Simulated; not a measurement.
Relax this structure to zero stress and force, keeping its symmetry:

```yaml
crystal:
  lattice:
    - [-3.02121, 3.02121, 4.85142]
    - [3.02121, -3.02121, 4.85142]
    - [3.02121, 3.02121, -4.85142]
  atoms:
    - { symbol: Ge, position: [0.75000, 0.25000, 0.50000] }
    - { symbol: Ge, position: [0.00000, 0.00000, 0.00000] }
    - { symbol: Se, position: [0.64003, 0.62500, 0.51503] }
    - { symbol: Se, position: [0.37500, 0.89003, 0.01503] }
    - { symbol: Se, position: [0.87500, 0.35997, 0.98497] }
    - { symbol: Se, position: [0.10997, 0.12500, 0.48497] }
```

Computed with DFT LDA, scalar-relativistic, plane waves, PAW.

Plane waves to 420 eV, a k mesh through Γ of 6×6×6 on the computed 6-atom cell and Gaussian smearing (0.02 eV); no spin polarisation.

Problem. What does it relax to?

Solution. The volume goes down by 4.38 Å³/atom to 25.15 Å³/atom, and the energy falls by 38.1 meV/atom. Final structure:
```cif
data_structure
_symmetry_space_group_name_H-M 'P 1'
_symmetry_Int_Tables_number 1
_cell_length_a 6.2923
_cell_length_b 6.2923
_cell_length_c 6.2923
_cell_angle_alpha 127.833
_cell_angle_beta 127.833
_cell_angle_gamma 76.896
_cell_volume 150.88
loop_
_atom_site_label
_atom_site_type_symbol
_atom_site_fract_x
_atom_site_fract_y
_atom_site_fract_z
_atom_site_occupancy
Ge1 Ge 0.75000 0.25000 0.50000 1
Ge2 Ge 0.00000 0.00000 0.00000 1
Se1 Se 0.61039 0.62500 0.48539 1
Se2 Se 0.37500 0.86039 0.98539 1
Se3 Se 0.87500 0.38961 0.01461 1
Se4 Se 0.13961 0.12500 0.51461 1
```

This form isn't the usual stable structure of the compound.

Cost: 1 run of about 4.1 core-minutes, on AMD EPYC (Zen 3) (shared hosts).